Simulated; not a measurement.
# AgCNO, a database entry at a rescaled volume

```yaml
crystal:
  lattice:
    - [5.51116, 0.00000, 0.00000]
    - [0.00000, 6.41643, 0.00000]
    - [0.00000, 0.00000, 3.43982]
  atoms:
    - { symbol: N, position: [0.78650, 0.25000, 0.22110] }
    - { symbol: N, position: [0.21350, 0.75000, 0.77890] }
    - { symbol: Ag, position: [0.00000, 0.00000, 0.00000] }
    - { symbol: Ag, position: [0.00000, 0.50000, 0.00000] }
    - { symbol: O, position: [0.37720, 0.25000, 0.44150] }
    - { symbol: O, position: [0.62280, 0.75000, 0.55850] }
    - { symbol: C, position: [0.57920, 0.25000, 0.32590] }
    - { symbol: C, position: [0.42080, 0.75000, 0.67410] }
```

The numbers come from plane-wave PAW DFT: r2SCAN, no spin polarisation, 500 eV, 5×4×7 Γ-centred k points, gaussian occupations (width 0.0224 eV). Nothing was relaxed.

- Stress: The pressure is 0.2 GPa (compression positive), so with the atoms held at these fractions the cell is close to zero pressure. The principal stresses -0.9, -0.7, 2.3 GPa differ, so its shape would change too.
- Band edges: Within 0.7 eV of the edges, the states project mainly on Ag d (48 %), N p (22 %) and O p (15 %) below the gap and on Ag s (49 %) and N s (15 %) above it.
- Charges: Bader charges in e: Ag +0.66, C +2.08, N -1.47, O -1.26. In the mean C gives up most and N takes most.
- Forces: The largest is on O5 (and as large on other atoms): 0.45 eV/Å, components (-0.42, 0.00, 0.15). It makes 179° with the line to a nearest neighbour, C7 at 1.18 Å, pointing away from it.
- Formation energy: -0.28 eV an atom against the elements' usual phases (free molecules for gases, crystals otherwise, with no correction for O₂ or N₂), so it is bound against them; other compounds may still compete. Relaxing would lower it.
- Electronic structure: The gap is 3.26 eV, indirect (the least direct gap found is 3.40 eV). A semilocal functional usually gives too small a gap.

Origin: a database entry at a rescaled volume.

Run time: the run behind this (8 atoms in its input) took 2.5 min (wall time) on one thread (processor not recorded). The program was a development build.
